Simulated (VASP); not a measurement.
# BaF2 (Frankdicksonite) (Fm-3m) in VASP: a series of runs, part 3 of 3

VASP 6.6.1. Earlier steps stand in the parts before.

## 6. Phonons, PBEsol, target pressure 1.5 GPa, at which the enthalpy is minimised

Input file POSCAR:

```
BaF2
1.0
    0.0000000000      3.0882183966      3.0882183966
    3.0882183966     -0.0000000000      3.0882183966
    3.0882183966      3.0882183966      0.0000000000
  Ba              F
     1     2
Direct
     0.0000000000000000    0.0000000000000000    1.0000000000000000
     0.2500000000000000    0.2500000000000000    0.2500000000000000
     0.7500000000000000    0.7500000000000000    0.7500000000000000
```

Input file INCAR.step1:

```
PREC = Accurate
ENCUT = 600
EDIFF = 1E-8
ISMEAR = 0
SIGMA = 0.03
LREAL = False
LASPH = True
NELM = 80
ALGO = Fast
ISIF = 3
LWAVE = False
LCHARG = False
GGA = PS
PSTRESS = 15.0
KPAR = 2
IBRION = 2
NSW = 40
EDIFFG = -0.002
```

Input file INCAR.step2:

```
PREC = Accurate
ENCUT = 600
EDIFF = 1E-8
ISMEAR = 0
SIGMA = 0.03
LREAL = False
LASPH = True
NELM = 80
ALGO = Fast
ISIF = 2
LWAVE = False
LCHARG = False
GGA = PS
PSTRESS = 15.0
KPAR = 2
IBRION = 6
NFREE = 2
POTIM = 0.015
NSW = 1
```

Input file KPOINTS:

```
Automatic mesh
0
Gamma
  8 8 8
```

Potentials or basis: VASP PAW PBE potentials, release 64 (Ba_sv, F).

The run is started by

```bash
cat potpaw_PBE.64/Ba_sv/POTCAR potpaw_PBE.64/F/POTCAR > POTCAR
cp INCAR.step1 INCAR
mpirun -np 2 vasp_std > vasp.out
cp CONTCAR POSCAR
cp INCAR.step2 INCAR
mpirun -np 2 vasp_std > vasp.out
```

OUTCAR:

```text
PREC = Accurate
   ENCUT = 600
   EDIFF = 1E-8
   ISMEAR = 0
   LREAL = False
   LASPH = True
   NELM = 80
   ISIF = 2
   GGA = PS
   PSTRESS = 15.0
   IBRION = 6
   NFREE = 2
   POTIM = 0.015
   NSW = 1

 ion  position               nearest neighbor table
   1  0.000  0.000  0.000-   3 2.65   3 2.65   3 2.65   2 2.65   3 2.65   2 2.65   2 2.65   2 2.65

   2  0.250  0.250  0.250-   1 2.65   1 2.65   1 2.65   1 2.65
   3  0.750  0.750  0.750-   1 2.65   1 2.65   1 2.65   1 2.65

  LATTYP: Found a face centered cubic cell.
 ALAT       =     6.1284936228

  Lattice vectors:

 A1 = (   0.0000000000,   3.0642468114,   3.0642468114)
 A2 = (   3.0642468114,   0.0000000000,   3.0642468114)
[... 818 lines left out ...]
  -------------------------------------------------------------------------------------
  Total        0.5468951      0.5468587      0.5468587      0.0000000      0.0533505      0.0000000
  in kB       15.2269654     15.2259529     15.2259529      0.0000000      1.4854162      0.0000000
  external PRESSURE =       0.2262904 kB  Pullay stress =      15.0000000 kB
[... 22 lines left out ...]
  energy  without entropy=      -17.6362161569  energy(sigma->0) =      -17.63621616

  enthalpy is  TOTEN    =       -17.0974728337 eV   P V=        0.5387433232

 INTERNAL STRAIN TENSORS FROM DISPLACED ATOMS
 ============================================

 INTERNAL STRAIN TENSOR FOR ION    1 for displacements in x,y,z  (eV/Angst):
          X           Y           Z          XY          YZ          ZX
  --------------------------------------------------------------------------------
  x     0.00000     0.00000     0.00000     0.00000     0.00000     0.00000
  y     0.00000     0.00000     0.00000     0.00000     0.00000     0.00000
  z     0.00000     0.00000     0.00000     0.00000     0.00000     0.00000

 INTERNAL STRAIN TENSOR FOR ION    3 for displacements in x,y,z  (eV/Angst):
          X           Y           Z          XY          YZ          ZX
  --------------------------------------------------------------------------------
  x    -0.00000     0.00000     0.00000     0.00000     3.55922     0.00000
  y     0.00000    -0.00000     0.00000     0.00000     0.00000     3.55922
  z     0.00000     0.00000    -0.00000     3.55922     0.00000     0.00000

 Eigenvectors and eigenvalues of the dynamical matrix
 ----------------------------------------------------

   1 f  =    7.704999 THz    48.411935 2PiTHz  257.011095 cm-1    31.865300 meV
             X         Y         Z           dx          dy          dz
      0.000000  0.000000  0.000000    -0.000000   -0.000000    0.000000
      1.532123  1.532123  1.532123    -0.610939   -0.356024   -0.000000
      4.596370  4.596370  4.596370     0.610939    0.356024   -0.000000
[... 43 lines left out ...]
   9 f/i=    0.002354 THz     0.014792 2PiTHz    0.078526 cm-1     0.009736 meV
             X         Y         Z           dx          dy          dz
      0.000000  0.000000  0.000000     0.132583    0.045335   -0.873682
      1.532123  1.532123  1.532123     0.049361    0.016878   -0.325272
      4.596370  4.596370  4.596370     0.049361    0.016878   -0.325272

 ELASTIC MODULI CONTR FROM IONIC RELAXATION (kBar)
 Direction    XX          YY          ZZ          XY          YZ          ZX
 --------------------------------------------------------------------------------
 XX          -0.0000      0.0000      0.0000     -0.0000      0.0000     -0.0000
 YY           0.0000     -0.0000     -0.0000     -0.0000     -0.0000      0.0000
 ZZ           0.0000     -0.0000     -0.0000      0.0000     -0.0000     -0.0000
 XY          -0.0000     -0.0000      0.0000   -152.8615      0.0000     -0.0000
 YZ           0.0000     -0.0000     -0.0000     -0.0000   -152.8615      0.0000
 ZX          -0.0000      0.0000     -0.0000     -0.0000      0.0000   -152.8615
 --------------------------------------------------------------------------------
```

OUTCAR.step1:

```text
PREC = Accurate
   ENCUT = 600
   EDIFF = 1E-8
   ISMEAR = 0
   LREAL = False
   LASPH = True
   NELM = 80
[... 759 lines left out ...]
  --------------------------------------------------------------------------------------
  -------------------------------------------------------------------------------------
  Total        0.5389943      0.5389943      0.5389943     -0.0000000     -0.0000000      0.0000000
  in kB       15.0069877     15.0069877     15.0069877     -0.0000000     -0.0000000      0.0000000
  external PRESSURE =       0.0069877 kB  Pullay stress =      15.0000000 kB
[... 22 lines left out ...]
  energy  without entropy=      -17.6390112097  energy(sigma->0) =      -17.63901121

  enthalpy is  TOTEN    =       -17.1002678865 eV   P V=        0.5387433232

 reached required accuracy - stopping structural energy minimisation
```

It took 6.9 min on 2 MPI ranks of AMD EPYC 7R43 (Zen 3), shared host; peak memory 0.3 GiB.

Results:

```yaml
Relaxed_volume: 19.18 Å³/atom
Relaxed_cell: a = 4.333 Å, b = 4.333 Å, c = 4.333 Å, α = 60.00°, β = 60.00°, γ = 60.00°
Space_group_after_relaxing_to_0.05_Å: Fm-3m (No. 225)
Highest_phonon_frequency_at_Γ_LO-TO_splitting_left_out: 257 cm⁻¹
```

The path:
| step | energy change (eV) | largest force (eV/Å) | pressure (GPa) | volume (Å³) |
| --- | --- | --- | --- | --- |
| 1 | 0.0000 | 0.0000 | 0.00 | 58.91 |
| 2 | 0.0082 | 0.0000 | 1.74 | 57.35 |
| 3 | 0.0062 | 0.0000 | 1.50 | 57.54 |

Final structure:
```cif
data_structure
_symmetry_space_group_name_H-M 'P 1'
_symmetry_Int_Tables_number 1
_cell_length_a 4.3335
_cell_length_b 4.3335
_cell_length_c 4.3335
_cell_angle_alpha 60.000
_cell_angle_beta 60.000
_cell_angle_gamma 60.000
_cell_volume 57.54
loop_
_atom_site_label
_atom_site_type_symbol
_atom_site_fract_x
_atom_site_fract_y
_atom_site_fract_z
_atom_site_occupancy
Ba1 Ba 0.00000 0.00000 0.00000 1
F1 F 0.25000 0.25000 0.25000 1
F2 F 0.75000 0.75000 0.75000 1
```

Phonon frequencies in cm⁻¹ (negative: imaginary):
```
              q point                    frequencies
(0.000, 0.000, 0.000)  0 0 0 198 198 198 257 257 257
```

Caveat: the PAW data sets were made with another functional, which shifts forces and pressure a little. Spin-orbit coupling is left out, which matters for the levels of Ba.
